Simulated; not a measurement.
# In2S3: properties at the relaxed cell, part 2 of 2

This session takes In2S3 and sets out to compare with the cell as listed and compute the optical spectrum.

DFT PBE, scalar-relativistic, plane waves, PAW.

### Step 6. Optical spectrum

Input file input.yaml:

```yaml
crystal:
  lattice:
    - [3.3318368866, 1.9236369234, 5.9625691013]
    - [-3.3318368866, 1.9236369234, 5.9625691013]
    - [0.0, -3.8472738467, 5.9625691013]
  atoms:
    - { symbol: In, position: [0.3550974276, 0.3550974276, 0.3550974276] }
    - { symbol: In, position: [0.1449025724, 0.1449025724, 0.1449025724] }
    - { symbol: In, position: [0.6449025724, 0.6449025724, 0.6449025724] }
    - { symbol: In, position: [0.8550974276, 0.8550974276, 0.8550974276] }
    - { symbol: S, position: [0.5478986559, 0.9521013441, 0.25] }
    - { symbol: S, position: [0.25, 0.5478986559, 0.9521013441] }
    - { symbol: S, position: [0.9521013441, 0.25, 0.5478986559] }
    - { symbol: S, position: [0.4521013441, 0.0478986559, 0.75] }
    - { symbol: S, position: [0.75, 0.4521013441, 0.0478986559] }
    - { symbol: S, position: [0.0478986559, 0.75, 0.4521013441] }
basis:
  ecutwfc: 420
kpoints:
  mp_grid: { grid: [6, 6, 6] }
hamiltonian:
  xc: pbe
scf:
  occupations: { method: gaussian, width: 0.01 }
  n_extra_bands: 40
output:
  forces: false
  stress: false
  eigenvalues: true
  optics: { e_range: [0, 14], sigma: 0.1, nscf_kmesh: { grid: [9, 9, 9] } }
checkpoint:
  read: start.run
  write: ck
  compress: false
  write_wavefunctions: false
  write_every: 100000
```

Run with:

```
$ dft run input.yaml --threads 2 --pin off --max-ram 5120MiB --backend cpu --events-out ev --progress --plain --runs-dir out
```

What it wrote:

```text
Warning: checkpoint.read: basis.xc_grid differs: saved 2, current 1 (points along each axis for each point of the dense box; where the key is left out runs that use forces, runs that use the stress, dielectric runs by a finite field, finite-displacement phonons, runs of phonons.displacement_patterns under a GGA or a meta-GGA, phonons by method: dfpt, dielectric runs by the response, runs on support functions, runs on PAW files under a meta-GGA or a hybrid on one, runs at kind: all_electron or under a hybrid on a GGA, runs under a text's formulas of a gradient, and runs on PAW files that evaluate rPW86 or Becke's exchange or LYP's correlation can take a finer level, which can go by the root key accuracy; a number is taken as typed: the saved number, typed, holds this deck to the state's level, where the deck is accepted there); the SCF iterates at this deck's level from the saved density; a trajectory continued from that state goes on on another energy surface; basis.xc_grid: 2, typed and accepted, keeps it on the saved one
Warning: RAYON_NUM_THREADS=2 ignored (pool sized by the plan → 2); use --threads N
scf.n_extra_bands = 40 over 44 filled bands (N_el = 88.0): the run solves 84 bands
Engine: dft, aarch64-unknown-linux-gnu
Pseudopotentials: kind: paw
Pseudopotential: In, paw, valence charge 13, recommended cutoff 420 eV (normal), In.paw
Pseudopotential: S, paw, valence charge 6, recommended cutoff 420 eV (normal), S.paw
Functional definition: PBE
  parameter kappa = 0.804
  parameter beta = 0.06672455060314922
  exchange = pbe_x(kappa = kappa, mu = beta*pi^2/3)
  correlation = pbe_c(beta = beta)
Crystal: 10 atoms, lattice volume = 229.293 Å³
Basis set: ecut = 420 eV, 4447 PW (Γ)
Bands: 84, of which v1, the nominal top of the filled ones, is band 44 counted from 1 (43 counted from 0)
Symmetry: 12 space group operations
Space group: R-3c (ITA 167), of the structure as read, at distance tolerance 6.1e-5 Å
k-points: 32 of 216
Non-local potential: In, projectors of the file, l = 0: 2, l = 1: 2, l = 2: 2, l = 3: 2
Non-local potential: S, projectors of the file, l = 0: 2, l = 1: 2, l = 2: 2
PAW form: soft (Blöchl's): semilocal exchange-correlation on the pseudo side does not see the compensation charge
PAW one-centre angular grid: In, 590 points (default); XC on 64 Gauss nodes
PAW one-centre angular grid: S, 110 points (default); XC on 64 Gauss nodes
Initial density: read from a saved state, or passed on in memory by an earlier SCF of this step, an earlier step, the calling program or the single point that the run made first
Initial wavefunctions: pseudopotential atomic-orbital guess
Functional: x = pbe(κ = 0.804, μ = 0.2195149727645171), c = pbe(β = 0.06672455060314922)
iter 1 solved again at ethr=3.08e-7 eV; its pass at ethr=3.10e-3 eV (dr2=2.71e-4 eV) is discarded
SCF iter   1: F=—  HF=-27809.054094 eV  |F-HF|=—  |Δ(HF+E_count)|=         —  Δρ=6.25e-6  dr2=1.01e-7  ethr=3.08e-7  ⟨swp⟩=9.8  Hψ=22262  notcnv=0  defer=2
eigensolver tolerance schedule: the retry pair's looser diagonalisation over-reported the residual by 2672.77 of it (diagonalisation noise at 0.36 of the residual, at the tolerance the schedule requests for it); recorded, not acted on — ethr = c·dr2/N_el stays at c = 1.0e-1
preconditioner: auto → Resta (q_TF=auto, 2.326 Å⁻¹)  ε∞=2.6  [insulator: Δε(μ)=0.253 eV  Ē_g=17.973 eV  σ=0.010 eV  W_gap=1.00  n_scr=58 (ndim 8)  ℏωp=23.0 eV  f_vac=0.023  D(μ)=0.00/eV (n_scr^D=0)  ε∞_Penn≈2.6]
SCF iter   2: F=—  HF=-27809.054007 eV  |F-HF|=—  |Δ(HF+E_count)|=   8.72e-5  Δρ=2.62e-6  dr2=2.33e-8  ethr=1.15e-10  ⟨swp⟩=2.5  Hψ=4451  notcnv=0  defer=2
SCF iter   3: F=—  HF=-27809.054007 eV  |F-HF|=—  |Δ(HF+E_count)|=   3.64e-8  Δρ=1.09e-6  dr2=5.61e-9  ethr=2.65e-11  ⟨swp⟩=2.2  Hψ=3278  notcnv=0  defer=2
SCF iter   4: F=—  HF=-27809.054007 eV  |F-HF|=—  |Δ(HF+E_count)|=   1.37e-8  Δρ=2.18e-7  dr2=1.83e-10  ethr=6.37e-12  ⟨swp⟩=2.0  Hψ=3311  notcnv=0  defer=2
SCF iter   5: F=-27809.054007 eV  HF=-27809.054007 eV  |F-HF|=0.00e0  |Δ(HF+E_count)|=  4.15e-10  Δρ=5.12e-8  dr2=3.44e-12  ethr=1.00e-12  ⟨swp⟩=4.0  Hψ=8585  notcnv=0
SCF 1 converged in 5 iterations: F = -27809.054007 eV  dr2 = 3.44e-12
NSCF: frozen V_eff on 85 k-points
Optics k sum: 0 of 85 k-points
[...]
NSCF: frozen V_eff on 1 k-points
NSCF: frozen V_eff on 1 k-points
NSCF: frozen V_eff on 1 k-points
NSCF: frozen V_eff on 1 k-points
NSCF: frozen V_eff on 1 k-points
NSCF: frozen V_eff on 1 k-points
SCF converged after 5 iterations
Free energy (F): -27809.054007 eV
Harris-Foulkes:  -27809.054007 eV  (|F-HF|=0.00e0)
Internal energy: -27809.054007 eV  (E = F + TS)
E sigma→0 (E₀):  -27809.054007 eV
Fermi energy:    6.587397 eV
--- Per-component energies (eV) ---
  E_band       = -200.026491
  E_kinetic    = 1611.401612
  E_local      = -5888.121546  (includes V_loc(G=0)·N_el)
  E_nonlocal   = 1647.195705
  E_hartree    = 2303.186198
  E_xc         = -1438.229961
  E_vxc        = -915.285359  (∫ρ·V_xc dr)
  E_paw        = -20233.749502  (= ΣΔE_a)
  E_vpaw       = -1261.589400  (= ΣTr[D̂ρ^β])
  E_aug_tail   = 0.000113  (compensation charges beyond the density's cutoff)
  E_ewald      = -5810.736627
  E_smearing   = -0.000000  (= −TS)
  E_closure    = 0.000000  (closes the sum)
  Σ components = -27809.054007   (vs F -27809.054007, Δ=0.00e0)
--- Band table (eV; the first three rows and the last of 32) ---
  k-point 0: bands = ["-7.6021", "-7.6021", "-7.3988", "-7.3988", "-7.2707", "-7.2707", "-7.2595", "-7.2438", "-7.2438", "-7.2066", "-7.1514", "-7.1514", "-7.1476", "-7.1468", "-7.1468", "-7.1427", "-7.1427", "-7.1146", "-7.1146", "-7.1076", "-6.4769", "-4.9370", "-4.6729", "-4.6729", "-4.0589", "-4.0589", "0.1956", "0.5552", "2.1777", "2.3964", "2.3964", "2.9818", "3.5838", "3.5838", "3.9410", "5.5368", "5.5368", "5.8751", "5.9060", "5.9060", "6.1800", "6.1800", "6.2565", "6.2565", "6.7136", "8.7695", "9.3259", "11.2606", "11.3952", "11.3952", "11.5950", "11.5950", "12.3769", "12.9676", "13.6054", "13.8220", "14.6868", "14.6868", "14.7645", "14.9002", "14.9002", "15.1731", "15.2804", "15.2804", "15.7785", "15.7785", "16.0697", "16.2146", "16.2146", "16.6866", "16.8642", "16.8642", "18.1592", "18.1663", "18.1663", "19.1410", "19.1410", "19.2766", "19.2766", "19.3572", "20.2157", "20.7594", "20.7594", "22.3471"]
  k-point 1: bands = ["-7.6006", "-7.5879", "-7.4093", "-7.3902", "-7.3375", "-7.2684", "-7.2434", "-7.2389", "-7.2221", "-7.2057", "-7.1598", "-7.1565", "-7.1524", "-7.1522", "-7.1446", "-7.1347", "-7.1312", "-7.1193", "-7.1136", "-7.1100", "-6.3815", "-4.9369", "-4.7388", "-4.6749", "-4.1539", "-4.0893", "0.3260", "0.6564", "1.6341", "2.6520", "2.7977", "3.1789", "3.5293", "3.9552", "4.2910", "4.6206", "5.4083", "5.4094", "5.7568", "5.8579", "5.9077", "6.0214", "6.2949", "6.3585", "7.7032", "8.7367", "9.5854", "10.6644", "11.1925", "11.2477", "11.9293", "11.9796", "12.4812", "12.9074", "13.4569", "13.5194", "14.1553", "14.3614", "14.4628", "14.6397", "14.7315", "15.1915", "15.2551", "15.4914", "15.5983", "15.9301", "16.0527", "16.3414", "16.4512", "16.9608", "17.3191", "17.5490", "17.8546", "18.3598", "18.8917", "19.0162", "19.5360", "19.5924", "19.8834", "20.0399", "20.8014", "20.8815", "20.8969", "21.6923"]
  k-point 2: bands = ["-7.5800", "-7.5492", "-7.4442", "-7.4378", "-7.3531", "-7.2768", "-7.2403", "-7.2348", "-7.2051", "-7.2028", "-7.1668", "-7.1651", "-7.1572", "-7.1572", "-7.1417", "-7.1283", "-7.1268", "-7.1224", "-7.1107", "-7.1099", "-6.1053", "-5.2362", "-4.6476", "-4.6267", "-4.3478", "-4.1988", "0.6137", "1.0335", "1.1817", "2.6188", "3.2124", "3.5144", "3.7785", "4.0849", "4.5623", "4.6727", "4.7267", "5.0400", "5.5606", "5.5841", "5.7383", "5.7715", "6.2613", "6.3787", "8.6213", "8.7407", "9.2246", "10.0420", "11.3586", "11.4814", "12.0757", "12.1318", "12.4685", "12.7856", "12.9970", "13.0778", "13.6814", "14.1428", "14.1992", "14.5474", "14.7641", "14.8769", "15.4086", "15.4331", "15.7367", "15.8281", "16.1612", "16.7373", "17.1517", "17.3493", "17.6237", "17.6686", "18.6900", "18.9342", "18.9526", "19.2408", "20.3130", "20.3489", "20.4730", "20.5506", "20.8172", "20.9993", "21.0681", "21.4564"]
  k-point 31: bands = ["-7.5153", "-7.5153", "-7.5153", "-7.5153", "-7.2466", "-7.2466", "-7.2466", "-7.2466", "-7.2184", "-7.2184", "-7.1611", "-7.1611", "-7.1544", "-7.1544", "-7.1544", "-7.1544", "-7.1210", "-7.1210", "-7.1210", "-7.1210", "-5.8115", "-5.8115", "-4.3906", "-4.3906", "-4.3906", "-4.3906", "0.9072", "0.9072", "2.2844", "2.2844", "3.3475", "3.3475", "3.3475", "3.3475", "4.3375", "4.3375", "5.1005", "5.1005", "5.1005", "5.1005", "6.1815", "6.1815", "6.1815", "6.1815", "8.5590", "8.5590", "9.8169", "9.8169", "11.6554", "11.6554", "12.6996", "12.6996", "12.6996", "12.6996", "13.5691", "13.5691", "13.5691", "13.5691", "14.1300", "14.1300", "15.3374", "15.3374", "15.4260", "15.4260", "15.4260", "15.4260", "17.3849", "17.3849", "17.4366", "17.4366", "17.4366", "17.4366", "18.7357", "18.7357", "19.0297", "19.0297", "19.0297", "19.0297", "19.6986", "19.6986", "19.6986", "19.6986", "21.2884", "21.2884"]
```

Run time: 9.7 min. Hardware: 2 threads of Arm Neoverse V1, shared host; peak memory 3 GiB.

start.run is the saved state of the run that this one goes on from.

The spectrum is a sum over interband transitions of independent particles, without local fields or excitons. The solved bands cover transitions up to 12.0 eV in what follows. Bands above them add 0.16 to ε₁ at zero energy, put in as a constant. From optics.tsv, light polarised along x:

```
E (eV)     ε₁     ε₂
   0.4  10.74   0.12
   0.8  10.58   0.86
   1.2  11.02   1.30
   1.6  11.13   1.86
   2.0  11.85   2.11
   2.4  14.81   2.97
   2.8  13.43   8.79
   3.2  10.40  14.44
   3.6   5.20  11.97
   4.0   3.51   9.00
   4.4   4.99   6.22
   4.8   7.84  10.49
   5.2   2.58  13.09
   5.6  -1.23  10.90
   6.0  -0.40   8.23
   6.4  -1.81   7.63
   6.8  -1.78   6.47
   7.2  -2.19   5.34
   7.6  -1.82   4.65
   8.0  -1.45   4.10
   8.4  -1.80   4.05
   8.8  -1.71   3.62
   9.2  -1.56   3.01
   9.6  -1.54   2.87
  10.0  -1.64   2.62
  10.4  -1.58   2.31
  10.8  -1.55   1.86
  11.2  -1.30   1.55
  11.6  -1.21   1.31
  12.0  -1.09   1.18
```

### Step 7. Summary of results

The summary covers parts 1 to 2.

| quantity | value |
| --- | --- |
| listed cell | 28.5 meV/atom above the relaxed cell, 4.0 GPa, gap 0.57 eV |
| listed cell, atoms relaxed | 12.7 meV/atom above the relaxed cell, 3.9 GPa, gap 0.60 eV |
| highest peak of ε₂ (x) | 14.4 at 3.2 eV |
| reflectivity at 2.2 eV (x) | 0.32 |
| ε₁ at zero energy (x) | 10.26 |
| α passes 10⁴ cm⁻¹ (x) | at 0.8 eV |
| step 3, run with mp_grid.shift [0.5, 0.5, 0.5], preconditioner none (against step 2) | 0.0 meV/atom; the gap on the mesh goes from 0.57 to 0.93 eV |
| step 5, run with dr2_threshold 1.0e-08, accuracy low (against step 4) | 0.0 meV/atom |

What this shows: Held at the listed cell, the crystal is under 3.9 GPa and lies 12.7 meV/atom higher. The energies are Kohn-Sham differences, with no quasiparticle shift and no excitons. With a semilocal gap the spectrum usually lies too low in energy, while excitons would move weight downwards.
